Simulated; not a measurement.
## Quadrupolar parameters in Sr₃Ti₂O₇ at a changed volume

The cell is an entry of the Crystallography Open Database (COD), relaxed with PBE at fixed cell and then changed (volume scaled by 1.02, ions relaxed).

Space group I4/mmm (No. 139); a = 3.9248, c = 20.5351 Å.

```
site  Wyckoff  site symmetry       x       y       z
 Sr1       2b          4/mmm  0.0000  0.0000  0.5000
 Sr2       4e            4mm  0.0000  0.0000  0.3156
  Ti       4e            4mm  0.0000  0.0000  0.0977
  O6       2a          4/mmm  0.0000  0.0000  0.0000
  O7       4e            4mm  0.0000  0.0000  0.1936
  O9       8g           2mm.  0.0000  0.5000  0.0963
```

One atom of each set is listed; the run and its k-mesh use a cell of 12 atoms with edges of 10.64, 10.64, 10.64 Å.

The numbers come from a DFT calculation (PBE, plane waves and PAW, scalar-relativistic, 420 eV cutoff, Γ-centred 11×11×11 k-points, Fermi–Dirac smearing 0.02 eV).

Conventions: |V_zz| ≥ |V_yy| ≥ |V_xx|, η = (V_xx − V_yy)/V_zz, C_Q = eQV_zz/h.

⁸⁷Sr: I = 9/2, Q = 305.0 mb; Ti-47: I = 5/2, Q = 302.0 mb; 17O: I = 5/2, Q = -25.58 mb. Q values from Pyykkö, Mol. Phys. 116, 1328 (2018).

(1) What field gradients does the calculation give at each kind of site?

Answers

(1) 

```json
{"site": "Sr1", "atoms": "1", "first shell": "12 O at 2.78–2.79 Å", "V_xx, V_yy, V_zz (10²¹ V/m²)": "-0.67, -0.67, 1.34", "η": "0.00", "C_Q (MHz)": "9.85"}
{"site": "Sr2", "atoms": "2", "first shell": "9 O at 2.51–2.78 Å", "V_xx, V_yy, V_zz (10²¹ V/m²)": "2.05, 2.05, -4.09", "η": "0.00", "C_Q (MHz)": "-30.2"}
{"site": "Ti", "atoms": "2", "first shell": "6 O at 1.96–2.01 Å", "V_xx, V_yy, V_zz (10²¹ V/m²)": "0.14, 0.14, -0.27", "η": "0.00", "C_Q (MHz)": "-1.98"}
{"site": "O6", "atoms": "1", "first shell": "2 Ti at 2.01 Å, angle 180°; also 4 Sr at 2.78 Å", "V_xx, V_yy, V_zz (10²¹ V/m²)": "-0.81, -0.81, 1.62", "η": "0.00", "C_Q (MHz)": "-1.00"}
{"site": "O7", "atoms": "2", "first shell": "1 Ti at 1.97 Å; also 5 Sr at 2.51–2.78 Å", "V_xx, V_yy, V_zz (10²¹ V/m²)": "0.22, 0.22, -0.44", "η": "0.00", "C_Q (MHz)": "0.269"}
{"site": "O9", "atoms": "4", "first shell": "2 Ti at 1.96 Å, angle 178°; also 4 Sr at 2.67–2.79 Å", "V_xx, V_yy, V_zz (10²¹ V/m²)": "-0.34, -1.07, 1.41", "η": "0.52", "C_Q (MHz)": "-0.871"}
```

An axis of threefold or higher order runs through Sr1, Sr2, Ti, O6 and O7, so V_zz lies along it and η is zero. At O9 V_zz points along the line of its two bonds (within 1°).

Without spin–orbit coupling (the program notes it for Sr) the gradients can shift by some per cent, and by up to a factor of two, as the program warns.

The run behind this (12 atoms in its input) took 97 s on 4 threads of Arm Neoverse V1, with a peak memory of 1.3 GiB. The command was `dft run input.yaml --threads 4 --pin off --max-ram 8192MiB --backend cpu --events-out ev --progress --plain --runs-dir out`. The host was shared, and the program was a development build.
